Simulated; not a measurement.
# Ta2Si: a trial structure relaxed

Aim: relax Ta2Si from this start, structure listed in a database for this formula (I4/mcm, No. 140), and see where it ends.

Computed with an electronic-structure code (DFT PBE, scalar-relativistic, plane waves, PAW, unless a step's input says otherwise).

## Step 1: The system as given

Symmetry: I4/mcm, No. 140, tetragonal system. Conventional cell: a = 6.176 Å, b = 6.176 Å, c = 5.047 Å, α = 90.00°, β = 90.00°, γ = 90.00°. Ta (site symmetry m2m) has 4 Si at 2.63 Å and 3 Ta at 2.86 to 2.94 Å as nearest neighbours. Si (site symmetry 422) is surrounded by 2 Si at 2.52 Å and 8 Ta at 2.63 Å.

As a file:

```
CELL_PARAMETERS angstrom
-3.08776 3.08776 2.52364
3.08776 -3.08776 2.52364
3.08776 3.08776 -2.52364
ATOMIC_POSITIONS crystal
Ta 0.66359 0.83641 0.50000
Ta 0.83641 0.33641 0.17281
Ta 0.33641 0.16359 0.50000
Ta 0.16359 0.66359 0.82719
Si 0.25000 0.25000 0.00000
Si 0.75000 0.75000 0.00000
```

## Step 2: Probe: one point at the start

File input.yaml:

```yaml
crystal:
  lattice:
    - [-3.0877629443, 3.0877629443, 2.5236412193]
    - [3.0877629443, -3.0877629443, 2.5236412193]
    - [3.0877629443, 3.0877629443, -2.5236412193]
  atoms:
    - { symbol: Ta, position: [0.66359321, 0.83640679, 0.5] }
    - { symbol: Ta, position: [0.83640679, 0.33640679, 0.17281358] }
    - { symbol: Ta, position: [0.33640679, 0.16359321, 0.5] }
    - { symbol: Ta, position: [0.16359321, 0.66359321, 0.82718642] }
    - { symbol: Si, position: [0.25, 0.25, 0.0] }
    - { symbol: Si, position: [0.75, 0.75, 0.0] }
basis:
  ecutwfc: 420
kpoints:
  mp_grid: { grid: [6, 6, 6] }
hamiltonian:
  xc: pbe
scf:
  occupations: { method: gaussian, width: 0.1 }
  lower_state_search: "off"
output:
  forces: true
  stress: true
  eigenvalues: true
```

Run with:

```sh
$ dft run input.yaml --threads 1 --pin off --max-ram 2560MiB --backend cpu --events-out ev --progress --plain --runs-dir out
```

Log, cut to the lines that bear on the results:

```text
Warning: RAYON_NUM_THREADS=1 ignored (pool sized by the plan → 1); use --threads N
[...]
Pseudopotentials: kind: paw
Pseudopotential: Ta, paw, valence charge 13, recommended cutoff 420 eV (normal), Ta.paw
Pseudopotential: Si, paw, valence charge 4, recommended cutoff 420 eV (normal), Si.paw
Functional definition: PBE
[...]
Crystal: 6 atoms, lattice volume = 96.244 Å³
Basis set: ecut = 420 eV, 1945 PW (Γ), exchange–correlation on 72×72×72 points (8 copies of the dense FFT grid, shifted against one another)
Bands: 36, of which v1, the nominal top of the filled ones, is band 30 counted from 1 (29 counted from 0)
Symmetry: 16 space group operations
Space group: I4/mcm (ITA 140), of the structure as read, at distance tolerance 4.6e-5 Å
k-points: 30 of 216
[...]
SCF iter   1: F=—  HF=-41003.992841 eV  |F-HF|=—  |Δ(HF+E_count)|=         —  Δρ=3.20e-3  dr2=6.58e-3  ethr=1.77e-3  ⟨swp⟩=5.5  Hψ=4548  notcnv=0
[...]
SCF iter   6: F=-41003.991963 eV  HF=-41003.991963 eV  |F-HF|=1.06e-9  |Δ(HF+E_count)|=   3.12e-8  Δρ=2.19e-6  dr2=3.70e-9  ethr=1.67e-10  ⟨swp⟩=8.5  Hψ=4235  notcnv=0
[...]
SCF converged after 6 iterations
Free energy (F): -41003.991963 eV
[...]
E sigma→0 (E₀):  -41003.985811 eV
Entropy (-TS):   -0.012303 eV (-2.051 meV/atom)
Fermi energy:    17.541807 eV
[...]
--- Forces (eV/Å), atoms counted from 1 ---
  atom   1  Ta     0.06234016    -0.06234016     0.00000000
  atom   2  Ta     0.06234016     0.06234016    -0.00000000
  atom   3  Ta    -0.06234016     0.06234016     0.00000000
  atom   4  Ta    -0.06234016    -0.06234016     0.00000000
  atom   5  Si    -0.00000000    -0.00000000     0.00000000
  atom   6  Si     0.00000000    -0.00000000     0.00000000
[...]
--- Stress (GPa, compression-positive) ---
        2.337094       0.000000       0.000000
        0.000000       2.337094       0.000000
        0.000000       0.000000       3.779092
  P = ⅓ Tr σ = 2.8178 GPa (28.178 kbar)
--- Band table (eV; the first three rows and the last of 30) ---
[...]
```

Run time: 5.4 s. Hardware: 1 thread of Arm Neoverse V2, shared host; peak memory 0.38 GiB.

The probe gives pressure 2.8 GPa, largest force 0.09 eV/Å, gap on this mesh none (metal). By this gap the next run takes a mesh of 10×10×10.

## Step 3: The relaxation

Changes to input.yaml since step 2:

```diff
@@ -15,3 +15,3 @@
 kpoints:
-  mp_grid: { grid: [6, 6, 6] }
+  mp_grid: { grid: [10, 10, 10] }
 hamiltonian:
@@ -20,3 +20,2 @@
   occupations: { method: gaussian, width: 0.1 }
-  lower_state_search: "off"
 output:
@@ -25 +24,6 @@
   eigenvalues: true
+relax:
+  adjacent_minimum: "off"
+  f_tol: 0.01
+  max_steps: 80
+  cell: { stress_tol: 0.05 }
```

Run with:

```sh
$ dft run input.yaml --threads 1 --pin off --max-ram 2560MiB --backend cpu --events-out ev --progress --plain --runs-dir out
```

Log:

```text
Warning: RAYON_NUM_THREADS=1 ignored (pool sized by the plan → 1); use --threads N
Engine: dft, aarch64-unknown-linux-gnu
Pseudopotentials: kind: paw
Pseudopotential: Ta, paw, valence charge 13, recommended cutoff 420 eV (normal), Ta.paw
Pseudopotential: Si, paw, valence charge 4, recommended cutoff 420 eV (normal), Si.paw
Functional definition: PBE
  parameter kappa = 0.804
  parameter beta = 0.06672455060314922
  exchange = pbe_x(kappa = kappa, mu = beta*pi^2/3)
  correlation = pbe_c(beta = beta)
Crystal: 6 atoms, lattice volume = 96.244 Å³
Basis set: ecut = 420 eV, 1945 PW (Γ), exchange–correlation on 72×72×72 points (8 copies of the dense FFT grid, shifted against one another)
Bands: 36, of which v1, the nominal top of the filled ones, is band 30 counted from 1 (29 counted from 0)
Symmetry: 16 space group operations
Space group: I4/mcm (ITA 140), of the structure as read, at distance tolerance 4.6e-5 Å
k-points: 102 of 1000
Non-local potential: Ta, projectors of the file, l = 0: 3, l = 1: 2, l = 2: 2, l = 3: 1
Non-local potential: Si, projectors of the file, l = 0: 2, l = 1: 2, l = 2: 2
PAW form: soft (Blöchl's): semilocal exchange-correlation on the pseudo side does not see the compensation charge
PAW one-centre angular grid: Ta, 590 points (default); XC on 64 Gauss nodes
PAW one-centre angular grid: Si, 110 points (default); XC on 64 Gauss nodes
Initial density: superposition of atomic densities (neutral atoms: chi_scale 0, normalization atom), corrected by the library's trained network
Initial wavefunctions: pseudopotential atomic-orbital guess
Functional: x = pbe(κ = 0.804, μ = 0.2195149727645171), c = pbe(β = 0.06672455060314922)
SCF iter   1: F=—  HF=-41003.990617 eV  |F-HF|=—  |Δ(HF+E_count)|=         —  Δρ=3.12e-3  dr2=7.02e-3  ethr=1.77e-3  ⟨swp⟩=5.6  Hψ=15504  notcnv=0
preconditioner: auto → Kerker (q_TF=auto, 2.522 Å⁻¹)  [metal: Δε(μ)=0.020 eV  Ē_g=5.463 eV  σ=0.100 eV  W_gap=0.11  n_scr=18 (ndim 8)  ℏωp=20.0 eV  f_vac=0.000  D(μ)=3.13/eV (n_scr^D=16)]
SCF iter   2: F=—  HF=-41003.990104 eV  |F-HF|=—  |Δ(HF+E_count)|=   5.13e-4  Δρ=1.95e-3  dr2=3.19e-3  ethr=1.17e-5  ⟨swp⟩=2.1  Hψ=6423  notcnv=0  defer=1
SCF iter   3: F=—  HF=-41003.989844 eV  |F-HF|=—  |Δ(HF+E_count)|=   2.60e-4  Δρ=2.95e-4  dr2=1.34e-4  ethr=5.32e-6  ⟨swp⟩=2.0  Hψ=4918  notcnv=0  defer=1
SCF iter   4: F=—  HF=-41003.989825 eV  |F-HF|=—  |Δ(HF+E_count)|=   1.91e-5  Δρ=1.28e-4  dr2=2.29e-5  ethr=2.23e-7  ⟨swp⟩=2.0  Hψ=4969  notcnv=0  defer=1
SCF iter   5: F=—  HF=-41003.989818 eV  |F-HF|=—  |Δ(HF+E_count)|=   7.52e-6  Δρ=1.56e-5  dr2=3.14e-7  ethr=3.82e-8  ⟨swp⟩=2.0  Hψ=5012  notcnv=0  defer=1
SCF iter   6: F=-41003.989818 eV  HF=-41003.989818 eV  |F-HF|=1.16e-9  |Δ(HF+E_count)|=   4.68e-8  Δρ=2.24e-6  dr2=3.80e-9  ethr=1.67e-10  ⟨swp⟩=8.8  Hψ=15253  notcnv=0
SCF 1 converged in 6 iterations: F = -41003.989818 eV  dr2 = 3.80e-9
relax step   1: F+E_penalty+E_count = -41003.98981772 eV  Δ(F+E_penalty+E_count) = +0.000e0 eV  max|allowed force component| = 5.134e-2 eV/Å  Δτ_max = 0.0000 Å  P = +2.786 GPa  Ω = 96.244 Å³  (6 SCF iters, dr2 threshold 1.00e-7 eV, accepted)
Crystal: 6 atoms, lattice volume = 99.061 Å³
Initial density: handed on by an earlier stage of this run
Initial wavefunctions: those handed on with the density
iter 1 solved again at ethr=3.47e-6 eV; its pass at ethr=3.10e-3 eV (dr2=2.08e-3 eV) is discarded
SCF iter   1: F=—  HF=-41003.983267 eV  |F-HF|=—  |Δ(HF+E_count)|=         —  Δρ=1.28e-3  dr2=2.14e-3  ethr=3.47e-6  ⟨swp⟩=2.7  Hψ=21516  notcnv=0
preconditioner: auto → Kerker (q_TF=auto, 2.510 Å⁻¹)  [metal: Δε(μ)=0.004 eV  Ē_g=5.334 eV  σ=0.100 eV  W_gap=0.02  n_scr=18 (ndim 8)  ℏωp=19.7 eV  f_vac=0.000  D(μ)=3.35/eV (n_scr^D=18)]
SCF iter   2: F=—  HF=-41003.982904 eV  |F-HF|=—  |Δ(HF+E_count)|=   3.63e-4  Δρ=7.32e-4  dr2=6.93e-4  ethr=3.47e-6  ⟨swp⟩=1.0  Hψ=3672  notcnv=0
SCF iter   3: F=—  HF=-41003.982742 eV  |F-HF|=—  |Δ(HF+E_count)|=   1.62e-4  Δρ=9.15e-5  dr2=1.31e-5  ethr=1.15e-6  ⟨swp⟩=2.0  Hψ=4753  notcnv=0
SCF iter   4: F=—  HF=-41003.982737 eV  |F-HF|=—  |Δ(HF+E_count)|=   4.69e-6  Δρ=1.66e-5  dr2=1.74e-7  ethr=1.00e-9  ⟨swp⟩=5.4  Hψ=17417  notcnv=0
SCF iter   5: F=-41003.982737 eV  HF=-41003.982737 eV  |F-HF|=2.18e-9  |Δ(HF+E_count)|=   2.93e-8  Δρ=3.52e-6  dr2=1.07e-8  ethr=2.91e-10  ⟨swp⟩=2.0  Hψ=12022  notcnv=0
SCF 2 converged in 5 iterations: F = -41003.982737 eV  dr2 = 1.07e-8
relax step   2: F+E_penalty+E_count = -41003.98273745 eV  Δ(F+E_penalty+E_count) = +7.080e-3 eV  max|allowed force component| = 2.866e-2 eV/Å  Δτ_max = 0.0014 Å  P = -3.383 GPa  Ω = 99.061 Å³  energy of the carried Pulay correction = -9.520e-4 eV  (5 SCF iters, dr2 threshold 6.00e-7 eV, rejected (line search))
Crystal: 6 atoms, lattice volume = 97.377 Å³
iter 1 solved again at ethr=4.50e-7 eV; its pass at ethr=3.10e-3 eV (dr2=2.70e-4 eV) is discarded
SCF iter   1: F=—  HF=-41004.000658 eV  |F-HF|=—  |Δ(HF+E_count)|=         —  Δρ=7.24e-4  dr2=2.50e-4  ethr=4.50e-7  ⟨swp⟩=2.7  Hψ=21122  notcnv=0
preconditioner: auto → Kerker (q_TF=auto, 2.517 Å⁻¹)  [metal: Δε(μ)=0.006 eV  Ē_g=5.404 eV  σ=0.100 eV  W_gap=0.04  n_scr=18 (ndim 8)  ℏωp=19.9 eV  f_vac=0.000  D(μ)=3.29/eV (n_scr^D=16)]
SCF iter   2: F=—  HF=-41004.000648 eV  |F-HF|=—  |Δ(HF+E_count)|=   9.99e-6  Δρ=4.33e-4  dr2=9.32e-5  ethr=4.17e-7  ⟨swp⟩=1.0  Hψ=3672  notcnv=0
SCF iter   3: F=—  HF=-41004.000643 eV  |F-HF|=—  |Δ(HF+E_count)|=   4.23e-6  Δρ=5.09e-5  dr2=2.16e-6  ethr=1.55e-7  ⟨swp⟩=2.7  Hψ=5098  notcnv=0
SCF iter   4: F=—  HF=-41004.000644 eV  |F-HF|=—  |Δ(HF+E_count)|=   6.29e-7  Δρ=7.62e-6  dr2=5.40e-8  ethr=3.60e-9  ⟨swp⟩=2.3  Hψ=5061  notcnv=0
SCF iter   5: F=—  HF=-41004.000644 eV  |F-HF|=—  |Δ(HF+E_count)|=   2.02e-8  Δρ=1.88e-6  dr2=2.63e-9  ethr=9.00e-11  ⟨swp⟩=2.3  Hψ=5605  notcnv=0
SCF iter   6: F=—  HF=-41004.000644 eV  |F-HF|=—  |Δ(HF+E_count)|=  3.64e-10  Δρ=3.47e-7  dr2=1.39e-10  ethr=4.39e-12  ⟨swp⟩=2.5  Hψ=6692  notcnv=0
SCF iter   7: F=-41004.000644 eV  HF=-41004.000644 eV  |F-HF|=4.37e-11  |Δ(HF+E_count)|=  2.18e-11  Δρ=4.77e-8  dr2=1.60e-12  ethr=1.00e-12  ⟨swp⟩=4.3  Hψ=11838  notcnv=0
SCF 3 converged in 7 iterations: F = -41004.000644 eV  dr2 = 1.60e-12
relax step   3: F+E_penalty+E_count = -41004.00064397 eV  Δ(F+E_penalty+E_count) = -1.083e-2 eV  max|allowed force component| = 2.460e-2 eV/Å  Δτ_max = 0.0044 Å  P = +0.140 GPa  Ω = 97.377 Å³  energy of the carried Pulay correction = -3.860e-4 eV  (7 SCF iters, accepted)
Crystal: 6 atoms, lattice volume = 97.506 Å³
iter 1 solved again at ethr=4.13e-7 eV; its pass at ethr=3.10e-3 eV (dr2=2.48e-4 eV) is discarded
SCF iter   1: F=—  HF=-41004.000728 eV  |F-HF|=—  |Δ(HF+E_count)|=         —  Δρ=3.99e-4  dr2=2.33e-4  ethr=4.13e-7  ⟨swp⟩=2.1  Hψ=18101  notcnv=0
preconditioner: auto → Kerker (q_TF=auto, 2.516 Å⁻¹)  [metal: Δε(μ)=0.003 eV  Ē_g=5.401 eV  σ=0.100 eV  W_gap=0.02  n_scr=18 (ndim 8)  ℏωp=19.9 eV  f_vac=0.000  D(μ)=3.27/eV (n_scr^D=16)]
SCF iter   2: F=—  HF=-41004.000694 eV  |F-HF|=—  |Δ(HF+E_count)|=   3.34e-5  Δρ=2.37e-4  dr2=8.29e-5  ethr=3.89e-7  ⟨swp⟩=1.0  Hψ=3672  notcnv=0
SCF iter   3: F=—  HF=-41004.000674 eV  |F-HF|=—  |Δ(HF+E_count)|=   2.03e-5  Δρ=3.18e-5  dr2=1.53e-6  ethr=1.38e-7  ⟨swp⟩=2.0  Hψ=4649  notcnv=0
SCF iter   4: F=-41004.000674 eV  HF=-41004.000674 eV  |F-HF|=2.02e-8  |Δ(HF+E_count)|=   5.39e-7  Δρ=8.04e-6  dr2=5.15e-8  ethr=3.98e-10  ⟨swp⟩=6.8  Hψ=15846  notcnv=0
SCF 4 converged in 4 iterations: F = -41004.000674 eV  dr2 = 5.15e-8
relax step   4: F+E_penalty+E_count = -41004.00067356 eV  Δ(F+E_penalty+E_count) = -2.959e-5 eV  max|allowed force component| = 2.569e-2 eV/Å  Δτ_max = 0.0040 Å  P = -0.095 GPa  Ω = 97.506 Å³  energy of the carried Pulay correction = -4.298e-4 eV  (4 SCF iters, dr2 threshold 2.39e-7 eV, accepted)
Crystal: 6 atoms, lattice volume = 97.455 Å³
iter 1 solved again at ethr=1.29e-7 eV; its pass at ethr=3.10e-3 eV (dr2=7.75e-5 eV) is discarded
SCF iter   1: F=—  HF=-41004.000872 eV  |F-HF|=—  |Δ(HF+E_count)|=         —  Δρ=2.27e-4  dr2=7.34e-5  ethr=1.29e-7  ⟨swp⟩=2.0  Hψ=16300  notcnv=0
preconditioner: auto → Kerker (q_TF=auto, 2.516 Å⁻¹)  [metal: Δε(μ)=0.006 eV  Ē_g=5.401 eV  σ=0.100 eV  W_gap=0.03  n_scr=18 (ndim 8)  ℏωp=19.9 eV  f_vac=0.000  D(μ)=3.29/eV (n_scr^D=18)]
SCF iter   2: F=—  HF=-41004.000860 eV  |F-HF|=—  |Δ(HF+E_count)|=   1.15e-5  Δρ=1.33e-4  dr2=2.70e-5  ethr=1.22e-7  ⟨swp⟩=1.0  Hψ=3672  notcnv=0
SCF iter   3: F=—  HF=-41004.000853 eV  |F-HF|=—  |Δ(HF+E_count)|=   7.21e-6  Δρ=1.52e-5  dr2=2.13e-7  ethr=4.50e-8  ⟨swp⟩=2.0  Hψ=4819  notcnv=0
SCF iter   4: F=-41004.000853 eV  HF=-41004.000853 eV  |F-HF|=1.94e-9  |Δ(HF+E_count)|=   3.55e-8  Δρ=2.61e-6  dr2=5.80e-9  ethr=6.87e-11  ⟨swp⟩=6.3  Hψ=16395  notcnv=0
SCF 5 converged in 4 iterations: F = -41004.000853 eV  dr2 = 5.80e-9
relax step   5: F+E_penalty+E_count = -41004.00085294 eV  Δ(F+E_penalty+E_count) = -1.794e-4 eV  max|allowed force component| = 1.717e-4 eV/Å  Δτ_max = 0.0020 Å  P = -0.005 GPa  Ω = 97.455 Å³  energy of the carried Pulay correction = -4.124e-4 eV  (4 SCF iters, dr2 threshold 4.12e-8 eV, accepted)
Initial wavefunctions: pseudopotential atomic-orbital guess (no wavefunctions were taken with the density)
iter 1 solved again at ethr=2.48e-7 eV; its pass at ethr=3.10e-3 eV (dr2=1.49e-4 eV) is discarded
SCF iter   1: F=—  HF=-41004.001215 eV  |F-HF|=—  |Δ(HF+E_count)|=         —  Δρ=2.16e-4  dr2=9.97e-7  ethr=2.48e-7  ⟨swp⟩=3.2  Hψ=24486  notcnv=0
preconditioner: auto → Kerker (q_TF=auto, 2.516 Å⁻¹)  [metal: Δε(μ)=0.006 eV  Ē_g=5.401 eV  σ=0.100 eV  W_gap=0.03  n_scr=18 (ndim 8)  ℏωp=19.9 eV  f_vac=0.000  D(μ)=3.29/eV (n_scr^D=16)]
SCF iter   2: F=—  HF=-41004.001271 eV  |F-HF|=—  |Δ(HF+E_count)|=   5.62e-5  Δρ=1.10e-4  dr2=2.61e-7  ethr=1.66e-9  ⟨swp⟩=2.0  Hψ=5014  notcnv=0
SCF iter   3: F=—  HF=-41004.001291 eV  |F-HF|=—  |Δ(HF+E_count)|=   2.02e-5  Δρ=9.50e-7  dr2=1.17e-9  ethr=4.35e-10  ⟨swp⟩=1.0  Hψ=3672  notcnv=0
SCF iter   4: F=—  HF=-41004.001291 eV  |F-HF|=—  |Δ(HF+E_count)|=  5.46e-10  Δρ=4.56e-7  dr2=2.32e-10  ethr=1.00e-12  ⟨swp⟩=6.8  Hψ=16442  notcnv=0
SCF iter   5: F=-41004.001291 eV  HF=-41004.001291 eV  |F-HF|=0.00e0  |Δ(HF+E_count)|=  7.28e-12  Δρ=8.14e-8  dr2=5.88e-12  ethr=1.00e-12  ⟨swp⟩=5.0  Hψ=12657  notcnv=0
SCF 6 converged in 5 iterations: F = -41004.001291 eV  dr2 = 5.88e-12
relax step   6: F+E_penalty+E_count = -41004.00129120 eV  Δ(F+E_penalty+E_count) = -4.383e-4 eV  max|allowed force component| = 1.760e-4 eV/Å  Δτ_max = 0.0000 Å  P = +0.000 GPa  Ω = 97.455 Å³  stress off target by 1.98e-2 GPa  SCF on the basis re-selected at this cell (its energy is not comparable with the rows above)  (5 SCF iters)
basis re-selected at this cell: Δ(F+E_penalty+E_count) = -4.383e-4 eV, ΔP = +0.006 GPa vs the last step (what re-selecting the basis moved, of the pressure what is left beyond the Pulay correction that the steps carried, after the strain that the cell walked since its last selection, with what the two solves' SCF thresholds leave and, on support functions, any second-order correction that the steps lacked; it is no measure of the basis error at this ecutwfc). This SCF's stress stands 1.98e-2 GPa from its target on what of the cell is left free (relax.cell.stress_tol is 5.00e-2 GPa) and its largest allowed force component is 1.76e-4 eV/Å (relax.f_tol is 1.00e-2 eV/Å): within both
SCF converged after 5 iterations
Free energy (F): -41004.001291 eV
Harris-Foulkes:  -41004.001291 eV  (|F-HF|=0.00e0)
Internal energy: -41003.984834 eV  (E = F + TS)
E sigma→0 (E₀):  -41003.993063 eV
Entropy (-TS):   -0.016457 eV (-2.743 meV/atom)
Fermi energy:    17.340081 eV
--- Per-component energies (eV) ---
  E_band       = -432.246477
  E_kinetic    = 1550.998773
  E_local      = -2514.851278  (includes V_loc(G=0)·N_el)
  E_nonlocal   = 107.658897
  E_hartree    = 898.638850
  E_xc         = -988.916431
  E_vxc        = -915.943063  (∫ρ·V_xc dr)
  E_paw        = -34612.171063  (= ΣΔE_a)
  E_vpaw       = -457.388159  (= ΣTr[D̂ρ^β])
  E_aug_tail   = 0.000578  (compensation charges beyond the density's cutoff)
  E_ewald      = -5445.343160
  E_smearing   = -0.016457  (= −TS)
  E_closure    = -0.000000  (closes the sum)
  Σ components = -41004.001291   (vs F -41004.001291, Δ=0.00e0)
--- Forces (eV/Å), atoms counted from 1 ---
  atom   1  Ta     0.00017598    -0.00017598    -0.00000000
  atom   2  Ta     0.00017598     0.00017598     0.00000000
  atom   3  Ta    -0.00017598     0.00017598    -0.00000000
  atom   4  Ta    -0.00017598    -0.00017598     0.00000000
  atom   5  Si    -0.00000000     0.00000000     0.00000000
  atom   6  Si    -0.00000000     0.00000000     0.00000000
  max |Σ_I F_I| component: 1.39e-16 eV/Å
--- Stress (GPa, compression-positive) ---
       -0.009729       0.000000       0.000000
        0.000000      -0.009729      -0.000000
       -0.000000      -0.000000       0.019788
  P = ⅓ Tr σ = 0.0001 GPa (0.001 kbar)
--- Band table (eV; the first three rows and the last of 102) ---
  k-point 0: bands = ["-50.4958", "-50.4603", "-50.4208", "-50.4208", "-17.1915", "-17.1915", "-17.1845", "-17.1373", "-17.1373", "-17.1031", "-17.1016", "-16.9964", "-16.8766", "-16.6450", "-16.6178", "-16.6178", "5.3619", "9.9077", "12.3904", "12.6086", "13.0940", "13.0940", "14.7901", "14.7901", "14.8568", "14.8568", "14.8824", "15.3407", "17.5408", "17.5477", "18.2344", "18.6558", "18.6558", "18.8941", "18.8941", "19.0007"]
  k-point 1: bands = ["-50.4945", "-50.4602", "-50.4221", "-50.4208", "-17.2148", "-17.1919", "-17.1626", "-17.1475", "-17.1375", "-17.0946", "-17.0900", "-17.0021", "-16.8634", "-16.6477", "-16.6312", "-16.6184", "5.4438", "9.9606", "12.1608", "12.1803", "13.3131", "13.4885", "14.6426", "14.7011", "14.7985", "14.8584", "14.9412", "15.3670", "17.3234", "17.5807", "18.1387", "18.2930", "18.5179", "19.0009", "19.3433", "19.3718"]
  k-point 2: bands = ["-50.4909", "-50.4599", "-50.4261", "-50.4208", "-17.2275", "-17.1898", "-17.1707", "-17.1505", "-17.1381", "-17.0803", "-17.0584", "-17.0164", "-16.8311", "-16.6664", "-16.6559", "-16.6201", "5.6746", "10.1093", "11.5238", "11.8500", "13.6463", "13.6693", "14.4512", "14.6973", "14.8390", "14.8608", "15.0674", "15.1566", "17.1575", "17.6811", "17.8816", "17.9476", "18.1593", "19.3839", "19.8144", "20.1343"]
  k-point 101: bands = ["-50.4536", "-50.4536", "-50.4461", "-50.4444", "-17.3379", "-17.2965", "-17.1754", "-17.1057", "-17.1057", "-17.0213", "-16.9598", "-16.8958", "-16.7428", "-16.7428", "-16.7172", "-16.7172", "7.3684", "10.2259", "11.0458", "11.0458", "11.5308", "13.7413", "13.7413", "14.0777", "15.1171", "15.9180", "16.3039", "16.3234", "16.3612", "16.3612", "17.1357", "17.5892", "18.0464", "18.0464", "19.9621", "20.7231"]
--- Relaxed structure (5 steps of the walk, 4 accepted, 1 SCFs on fresh bases) ---
  F+E_penalty+E_count = -41004.00129120 eV   max|allowed force component| = 1.760e-4 eV/Å   (the final SCF, on the basis selected at the relaxed cell)
  cell:  # Å, volume = 97.4546 Å³
    - [-3.0963217595759733, 3.0963217595759733, 2.541266722346025]
    - [3.0963217595759733, -3.0963217595759733, 2.541266722346025]
    - [3.0963217595759733, 3.0963217595759733, -2.541266722346025]
  atoms:
    - { symbol: Ta, position: [0.6633156802442846, 0.8366843197557154, 0.5] }
    - { symbol: Ta, position: [0.8366843197557154, 0.3366843197557155, 0.173368639511431] }
    - { symbol: Ta, position: [0.33668431975571556, 0.1633156802442845, 0.5] }
    - { symbol: Ta, position: [0.1633156802442845, 0.6633156802442847, 0.8266313604885691] }
    - { symbol: Si, position: [0.25, 0.25, 9.3634318613475e-20] }
    - { symbol: Si, position: [0.75, 0.75, 9.3634318613475e-20] }
```

It took 2.1 min on 1 thread of Arm Neoverse V2, shared host; peak memory 0.54 GiB.

Step by step:

```csv
step,E - E(step 1) (eV/cell),largest force component (eV/Å),pressure (GPa),volume (Å³)
1,0.0000,0.0513,2.79,96.24
2,0.0071,0.0287,-3.38,99.06
3,-0.0108,0.0246,0.14,97.38
4,-0.0109,0.0257,-0.10,97.51
5,-0.0110,0.0002,-0.01,97.45
6,-0.0115,0.0002,0.00,97.45
```

Step 1 is the start. Step 6 repeats the geometry before it on a plane-wave basis chosen anew for that cell, so its energy need not be comparable with the rows above. Step 2 was tried and not accepted.

Lengths and angles in the start's conventional setting:

|  | before | after | change |
| --- | --- | --- | --- |
| a (Å) | 6.176 | 6.193 | +0.3 % |
| b (Å) | 6.176 | 6.193 | +0.3 % |
| c (Å) | 5.047 | 5.083 | +0.7 % |
| volume (Å³/atom) | 16.04 | 16.24 | +1.3 % |
| shortest distance (Å) | 2.524 | 2.541 | +0.7 % |
| space group (0.01 Å) | I4/mcm | I4/mcm | same |

The run keeps the 16 symmetry operations of the start, so it could not have lowered the symmetry.

## Step 4: Results

Formation energies count from the elements, computed with the same settings in runs not shown here.

```
                          quantity                                                                      value
               cell (conventional)  a = 6.193 Å, b = 6.193 Å, c = 5.083 Å, α = 90.00°, β = 90.00°, γ = 90.00°
                       space group                                                           I4/mcm (No. 140)
                            volume                                                              16.24 Å³/atom
                   gap on the mesh                                                               none (metal)
formation energy from the elements                                                             -0.562 eV/atom
```

What this shows: The space group stayed I4/mcm, and from the first guess the volume went from 16.04 to 16.24 Å³/atom. With -0.56 eV/atom it lies under the elements, which doesn't yet make it stable against other compounds of them. Spin-orbit coupling is left out for Ta.
